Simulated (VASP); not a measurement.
# CoPdO2 (R-3m) in VASP: notebook

The runs below take CoPdO2 through single point, with PBE.

Everything below comes from runs of VASP 6.6.1. Logs are shortened: lines on timing, memory, paths and dates and some standing lists are left out, and cuts for length are marked.

## 1. Starting point

It takes space group R-3m (No. 166, trigonal). Conventional cell: a = 2.863 Å, b = 2.863 Å, c = 17.873 Å, α = 90.00°, β = 90.00°, γ = 120.00°. Pd (site symmetry -3m) has 2 O at 2.01 Å as nearest neighbours. Co (site symmetry -3m) is surrounded by 6 O at 1.92 Å. O (site symmetry 3m) is surrounded by 3 Co at 1.92 Å and 1 Pd at 2.01 Å.

The cell is a database's computed one.

## 2. Single point, PBE, collinear spin, ferromagnetic start

INCAR

```
SYSTEM = CoPdO2
ADDGRID = .FALSE. ; ALGO = Normal
EDIFF = 1E-8 ; ENCUT = 900
GGA = PE ; ISIF = 2
ISMEAR = 0 ; ISPIN = 2
LASPH = .TRUE. ; LCHARG = .FALSE.
LMAXMIX = 4 ; LORBIT = 11
LREAL = .FALSE. ; LWAVE = .FALSE.
MAGMOM = 0 2 0 0 ; NBANDS = 28
NELM = 100 ; PREC = Accurate
SIGMA = 0.05
```

KPOINTS

```
k-points
0
G
  9 9 9
  0 0 0
```

POSCAR

```
CoPdO2
1.0
    1.4316899074      0.8265865534      5.9577715763
   -1.4316899074      0.8265865534      5.9577715763
    0.0000000000     -1.6531731068      5.9577715763
Pd Co O
1 1 2
Direct
    0.0000000000      0.0000000000      0.0000000000
    0.5000000000      0.5000000000      0.5000000000
    0.1124760000      0.1124760000      0.1124760000
    0.8875240000      0.8875240000      0.8875240000
```

Potentials or basis: VASP PAW PBE potentials, release 64 (Pd, Co, O).

The run is started by

```
cat potpaw_PBE.64/Pd/POTCAR potpaw_PBE.64/Co/POTCAR potpaw_PBE.64/O/POTCAR > POTCAR
mpirun -np 1 vasp_std > vasp.out
```

OUTCAR:

```text
SYSTEM = CoPdO2
   EDIFF = 1E-8
   ENCUT = 900
   GGA = PE
   ISIF = 2
   ISMEAR = 0
   ISPIN = 2
   LASPH = .TRUE.
   LORBIT = 11
   LREAL = .FALSE.
   NELM = 100
   PREC = Accurate

 ion  position               nearest neighbor table
   1  0.000  0.000  0.000-   3 2.01   4 2.01
   2  0.500  0.500  0.500-   3 1.92   4 1.92   3 1.92   3 1.92   4 1.92   4 1.92
   3  0.112  0.112  0.112-   2 1.92   2 1.92   2 1.92   1 2.01
   4  0.888  0.888  0.888-   2 1.92   2 1.92   2 1.92   1 2.01

  LATTYP: Found a trigonal (rhomboedric) cell.
 ALAT       =     6.1828814865
 COS(alpha) =     0.8927626487

  Lattice vectors:

 A1 = (   1.4316899074,   0.8265865534,   5.9577715763)
 A2 = (  -1.4316899074,   0.8265865534,   5.9577715763)
 A3 = (   0.0000000000,  -1.6531731068,   5.9577715763)

Analysis of symmetry for initial positions (statically):
=====================================================================
 Subroutine PRICEL returns:
 Original cell was already a primitive cell.

 Routine SETGRP: Setting up the symmetry group for a
 trigonal (rhombohedral) supercell.

 Subroutine GETGRP returns: Found 12 space group operations
 (whereof 12 operations were pure point group operations)
 out of a pool of 12 trial point group operations.

The static configuration has the point symmetry D_3d.

Analysis of symmetry for dynamics (positions and initial velocities):
=====================================================================
 Subroutine PRICEL returns:
 Original cell was already a primitive cell.

 Routine SETGRP: Setting up the symmetry group for a
 trigonal (rhombohedral) supercell.

 Subroutine GETGRP returns: Found 12 space group operations
 (whereof 12 operations were pure point group operations)
 out of a pool of 12 trial point group operations.

The dynamic configuration has the point symmetry D_3d.

Analysis of structural, dynamic, and magnetic symmetry:
=====================================================================
 Subroutine PRICEL returns:
 Original cell was already a primitive cell.

 Routine SETGRP: Setting up the symmetry group for a
 trigonal (rhombohedral) supercell.

 Subroutine GETGRP returns: Found 12 space group operations
 (whereof 12 operations were pure point group operations)
 out of a pool of 12 trial point group operations.

The overall configuration has the point symmetry D_3d.

 Subroutine INISYM returns: Found 12 space group operations
[... 129 lines left out ...]
   IVDW    =     0    specifies the selected vdW correction
   LEPSILON=     F    determine dielectric tensor
   LRPA    =     F    only Hartree local field effects (RPA)
 spin polarized calculation
 Gauss-broadening in eV      SIGMA  =   0.05
  energy-cutoff  :      900.00
  volume of cell :       42.30
 maximum number of plane-waves:      2614
   NGX = 31   NGY = 31   NGZ = 31

 number of electron      31.0000001 magnetization      -0.0000426

 number of electron      31.0000001 magnetization       0.0000021

 Free energy of the ion-electron system (eV)
  ---------------------------------------------------
  ext. energy  EPLUGINS =         0.00000000
  ---------------------------------------------------
  free energy    TOTEN  =       -25.62485671 eV

  energy without entropy =      -25.62308307  energy(sigma->0) =      -25.62396989

 E-fermi :   7.6011     XC(G=0): -12.3091

 val. band max:        7.6001208499   @ k =  -0.2222  -0.3333   0.1111
 cond. band min:       7.6292070816   @ k =  -0.4444   0.4444   0.1111
 fundamental gap:      0.0290862317
 Fermi energy:         7.6010753100

 spin component 1

 k-point     1 :       0.0000    0.0000    0.0000
  band No.  band energies     occupation
      1     -13.2801      1.00000
      2     -11.4681      1.00000
      3      -0.8705      1.00000
      4       1.5616      1.00000
      5       1.5616      1.00000
      6       2.5225      1.00000
[... 709 lines left out ...]
     26      23.1258      0.00000
     27      24.6144      0.00000

 [... further k-points ...]

 spin component 2

 k-point     1 :       0.0000    0.0000    0.0000
  band No.  band energies     occupation
      1     -13.2801      1.00000
      2     -11.4681      1.00000
      3      -0.8705      1.00000
      4       1.5616      1.00000
      5       1.5616      1.00000
      6       2.5225      1.00000
[... 709 lines left out ...]
     26      23.1258      0.00000
     27      24.6144      0.00000

 [... further k-points ...]

 [bands above 27 left out]

------------------------ aborting loop because EDIFF is reached ----------------------------------------

  FORCE on cell =-STRESS in cart. coord.  units (eV):
  Direction    XX          YY          ZZ          XY          YZ          ZX
  --------------------------------------------------------------------------------------
  -------------------------------------------------------------------------------------
  Total       -0.1913131     -0.1913131     -0.1692690      0.0000000      0.0000000      0.0000000
  in kB       -7.2457417     -7.2457417     -6.4108493      0.0000000      0.0000000      0.0000000
  external PRESSURE =      -6.9674443 kB  Pullay stress =       0.0000000 kB

 VOLUME and BASIS-vectors are now :
 -----------------------------------------------------------------------------
  energy-cutoff  :      900.00
  volume of cell :       42.30
      direct lattice vectors                 reciprocal lattice vectors
     1.431689907  0.826586553  5.957771576     0.349237637  0.201632444  0.055949331
    -1.431689907  0.826586553  5.957771576    -0.349237637  0.201632444  0.055949331
     0.000000000 -1.653173107  5.957771576     0.000000000 -0.403264887  0.055949331

 POSITION                                       TOTAL-FORCE (eV/Angst)
 -----------------------------------------------------------------------------------
      0.00000      0.00000      0.00000        -0.000000     -0.000000      0.000000
      0.00000      0.00000      8.93666         0.000000      0.000000      0.000000
      0.00000      0.00000      2.01032        -0.000000     -0.000000      0.107484
      0.00000      0.00000     15.86300        -0.000000     -0.000000     -0.107484
 -----------------------------------------------------------------------------------
    total drift:                                0.000000      0.000000     -0.000000

  FREE ENERGIE OF THE ION-ELECTRON SYSTEM (eV)
  ---------------------------------------------------
  free  energy   TOTEN  =       -25.6248567124 eV

  energy  without entropy=      -25.6230830656  energy(sigma->0) =      -25.62396989

 total charge

# of ion       s       p       d       tot
------------------------------------------
    1        0.463   0.444   8.444   9.351
    2        0.419   0.633   7.308   8.360
    3        1.556   3.430   0.000   4.986
    4        1.556   3.430   0.000   4.986
--------------------------------------------------
tot          3.995   7.936  15.752  27.683

 magnetization (x)

# of ion       s       p       d       tot
------------------------------------------
    1        0.000   0.000  -0.000  -0.000
    2        0.000  -0.000  -0.000  -0.000
    3       -0.000   0.000   0.000   0.000
    4       -0.000   0.000   0.000   0.000
--------------------------------------------------
tot          0.000   0.000  -0.000  -0.000
```

It took 13 min on 1 thread of Intel Xeon 6975P-C (Granite Rapids), shared host; peak memory 0.9 GiB.

What came out:

* Free energy: -25.6249 eV
* Pressure: -0.7 GPa
* Largest force: 0.107 eV/Å
* Band gap on the k mesh: none (metal or under the smearing width)
* Net moment: 0.00 μB per cell
* Valence electrons inside the program's atomic spheres: Pd 9.35; Co 8.36; O 4.99

Forces on the atoms (eV/Å):
```
Pd   0.000  0.000  0.000
Co   0.000  0.000  0.000
O    0.000  0.000  0.107
O    0.000  0.000 -0.107
```

Levels at points of the mesh, in eV from the Fermi level:
Spin up:
| k point | band 14 | band 15 | band 16 | band 17 | band 18 | band 19 |
| --- | --- | --- | --- | --- | --- | --- |
| (0.00, 0.00, 0.00) | -1.55 | -1.55 | -1.08 | 1.91 | 1.91 | 2.71 |
Spin down:
| k point | band 13 | band 14 | band 15 | band 16 | band 17 | band 18 | band 19 | band 20 |
| --- | --- | --- | --- | --- | --- | --- | --- | --- |
| (0.00, 0.00, 0.00) | -1.80 | -1.55 | -1.55 | -1.08 | 1.91 | 1.91 | 2.71 | 6.28 |

Caveat: the starting moments collapsed, and a magnetic state may lie lower; semilocal functionals often make such compounds metallic where correlation or magnetic order opens a gap, which also shifts bond lengths.

## 3. Single point, PBE, collinear spin, ferromagnetic start

INCAR is that of step 2.

KPOINTS is that of step 2.

POSCAR

```
CoPdO2
1.0
    1.4316899074      0.8265865534      5.9577715763
   -1.4316899074      0.8265865534      5.9577715763
    0.0000000000     -1.6531731068      5.9577715763
Pd Co O
1 1 2
Direct
   -0.0030590000      0.0168170000     -0.0062130000
    0.4973660000      0.5142830000      0.4900150000
    0.1331430000      0.1066370000      0.0926750000
    0.8888870000      0.9020990000      0.8749800000
```

Potentials or basis: VASP PAW PBE potentials, release 64 (Pd, Co, O).

The run is started by

```
cat potpaw_PBE.64/Pd/POTCAR potpaw_PBE.64/Co/POTCAR potpaw_PBE.64/O/POTCAR > POTCAR
mpirun -np 1 vasp_std > vasp.out
```

OUTCAR:

```text
SYSTEM = CoPdO2
   EDIFF = 1E-8
   ENCUT = 900
   GGA = PE
   ISIF = 2
   ISMEAR = 0
   ISPIN = 2
   LASPH = .TRUE.
   LORBIT = 11
   LREAL = .FALSE.
   NELM = 100
   PREC = Accurate

 ion  position               nearest neighbor table
   1  0.997  0.017  0.994-   3 1.94   4 2.04
   2  0.497  0.514  0.490-   3 1.90   4 1.91   3 1.92   4 1.92   4 1.93   3 1.99
   3  0.133  0.107  0.093-   2 1.90   2 1.92   1 1.94   2 1.99
   4  0.889  0.902  0.875-   2 1.91   2 1.92   2 1.93   1 2.04

  LATTYP: Found a trigonal (rhomboedric) cell.
 ALAT       =     6.1828814865
 COS(alpha) =     0.8927626487

  Lattice vectors:

 A1 = (   1.4316899074,   0.8265865534,   5.9577715763)
 A2 = (  -1.4316899074,   0.8265865534,   5.9577715763)
 A3 = (   0.0000000000,  -1.6531731068,   5.9577715763)

Analysis of symmetry for initial positions (statically):
=====================================================================
 Subroutine PRICEL returns:
[... 1650 lines left out ...]

  FORCE on cell =-STRESS in cart. coord.  units (eV):
  Direction    XX          YY          ZZ          XY          YZ          ZX
  --------------------------------------------------------------------------------------
  -------------------------------------------------------------------------------------
  Total       -0.5173428     -0.4408498      0.5504312     -0.2424628      0.0765463      0.5005128
  in kB      -19.5937061    -16.6966309     20.8468865     -9.1829718      2.8990934     18.9562919
  external PRESSURE =      -5.1478169 kB  Pullay stress =       0.0000000 kB

 VOLUME and BASIS-vectors are now :
 -----------------------------------------------------------------------------
  energy-cutoff  :      900.00
  volume of cell :       42.30
      direct lattice vectors                 reciprocal lattice vectors
     1.431689907  0.826586553  5.957771576     0.349237637  0.201632444  0.055949331
    -1.431689907  0.826586553  5.957771576    -0.349237637  0.201632444  0.055949331
     0.000000000 -1.653173107  5.957771576     0.000000000 -0.403264887  0.055949331

 POSITION                                       TOTAL-FORCE (eV/Angst)
 -----------------------------------------------------------------------------------
      1.40323     -0.80494     11.96049         0.241427      0.106611     -1.115183
     -0.02422      0.02614      8.94657         0.773847      0.287357     -0.154182
      0.03795      0.04499      1.98069        -0.810065     -0.235507      1.405645
     -0.01892      0.03391     15.88322        -0.205209     -0.158460     -0.136280
 -----------------------------------------------------------------------------------
    total drift:                               -0.000018     -0.000003      0.000030

  FREE ENERGIE OF THE ION-ELECTRON SYSTEM (eV)
  ---------------------------------------------------
  free  energy   TOTEN  =       -25.5449771787 eV

  energy  without entropy=      -25.5432003382  energy(sigma->0) =      -25.54408876

 total charge

# of ion       s       p       d       tot
------------------------------------------
    1        0.475   0.468   8.454   9.397
    2        0.409   0.611   7.299   8.320
    3        1.556   3.435   0.000   4.991
    4        1.556   3.422   0.000   4.977
--------------------------------------------------
tot          3.996   7.936  15.753  27.685

 magnetization (x)

# of ion       s       p       d       tot
------------------------------------------
    1        0.000   0.000  -0.000  -0.000
    2       -0.000  -0.000  -0.000  -0.000
    3       -0.000   0.000   0.000   0.000
    4       -0.000   0.000   0.000   0.000
--------------------------------------------------
tot         -0.000   0.000  -0.000  -0.000
```

Run time: 55 min. Hardware: 1 thread of Intel Xeon 6975P-C (Granite Rapids), shared host; peak memory 1.8 GiB.

Results:

| Quantity | Value |
| --- | --- |
| Free energy | -25.5450 eV |
| Pressure | -0.5 GPa |
| Largest force | 1.639 eV/Å |
| Band gap on the k mesh | none (metal or under the smearing width) |
| Net moment | 0.00 μB per cell |
| Valence electrons inside the program's atomic spheres | Pd 9.40; Co 8.32; O 4.99, 4.98 |

Forces on the atoms (eV/Å):
```
Pd   0.241  0.107 -1.115
Co   0.774  0.287 -0.154
O   -0.810 -0.236  1.406
O   -0.205 -0.158 -0.136
```

Caveat: the starting moments collapsed, and a magnetic state may lie lower; semilocal functionals often make such compounds metallic where correlation or magnetic order opens a gap, which also shifts bond lengths.

## 4. Single point, PBE, collinear spin, ferromagnetic start

INCAR, as its differences from that of step 3:

```diff
@@ -2,3 +2,3 @@
 ADDGRID = .FALSE. ; ALGO = Normal
-EDIFF = 1E-8 ; ENCUT = 900
+EDIFF = 1E-7 ; ENCUT = 520
 GGA = PE ; ISIF = 2
```

KPOINTS

```
k-points
0
G
  6 6 6
  0 0 0
```

POSCAR

```
CoPdO2
1.0
    1.4316899074      0.8265865534      5.9577715763
   -1.4316899074      0.8265865534      5.9577715763
    0.0000000000     -1.6531731068      5.9577715763
Pd Co O
1 1 2
Direct
    0.0000000000      0.0000000000      0.0000000000
    0.5000000000      0.5000000000      0.5000000000
    0.1124760000      0.1124760000      0.1124760000
    0.8875240000      0.8875240000      0.8875240000
```

The run is started by

```
cat potpaw_PBE.64/Pd/POTCAR potpaw_PBE.64/Co/POTCAR potpaw_PBE.64/O/POTCAR > POTCAR
mpirun -np 1 vasp_std > vasp.out
```

Run time: 2.1 min. Hardware: 1 thread of Intel Xeon 6975P-C (Granite Rapids), shared host; peak memory 0.43 GiB.

These settings aren't checked as converged: the numbers below hold their error.

Results:

```yaml
Free_energy: -25.6294 eV
Pressure: -1.4 GPa
Largest_force: 0.108 eV/Å
Band_gap_on_the_k_mesh: none (metal or under the smearing width)
Net_moment: 0.01 μB per cell
Valence_electrons_inside_the_program's_atomic_spheres: Pd 9.35; Co 8.36; O 4.99
```

Caveat: the k mesh is coarse (spacing up to 0.43 Å⁻¹), so the values aren't converged; the starting moments collapsed, and a magnetic state may lie lower; semilocal functionals often make such compounds metallic where correlation or magnetic order opens a gap, which also shifts bond lengths.

## 5. Single point, PBE, collinear spin, ferromagnetic start

INCAR is that of step 4.

KPOINTS is that of step 4.

POSCAR

```
CoPdO2
1.0
    1.4316899074      0.8265865534      5.9577715763
   -1.4316899074      0.8265865534      5.9577715763
    0.0000000000     -1.6531731068      5.9577715763
Pd Co O
1 1 2
Direct
   -0.0030590000      0.0168170000     -0.0062130000
    0.4973660000      0.5142830000      0.4900150000
    0.1331430000      0.1066370000      0.0926750000
    0.8888870000      0.9020990000      0.8749800000
```

The run is started by

```
cat potpaw_PBE.64/Pd/POTCAR potpaw_PBE.64/Co/POTCAR potpaw_PBE.64/O/POTCAR > POTCAR
mpirun -np 1 vasp_std > vasp.out
```

Run time: 8.9 min. Hardware: 1 thread of Intel Xeon 6975P-C (Granite Rapids), shared host; peak memory 0.55 GiB.

These settings aren't checked as converged: the numbers below hold their error.

Results:

```
Free energy                                           : -25.5496 eV
Pressure                                              : -1.2 GPa
Largest force                                         : 1.636 eV/Å
Band gap on the k mesh                                : none (metal or under the smearing width)
Net moment                                            : 0.00 μB per cell
Valence electrons inside the program's atomic spheres : Pd 9.40; Co 8.32; O 4.99, 4.98
```

Caveat: the k mesh is coarse (spacing up to 0.43 Å⁻¹), so the values aren't converged; the starting moments collapsed, and a magnetic state may lie lower; semilocal functionals often make such compounds metallic where correlation or magnetic order opens a gap, which also shifts bond lengths.

[end of part 1 of 2]
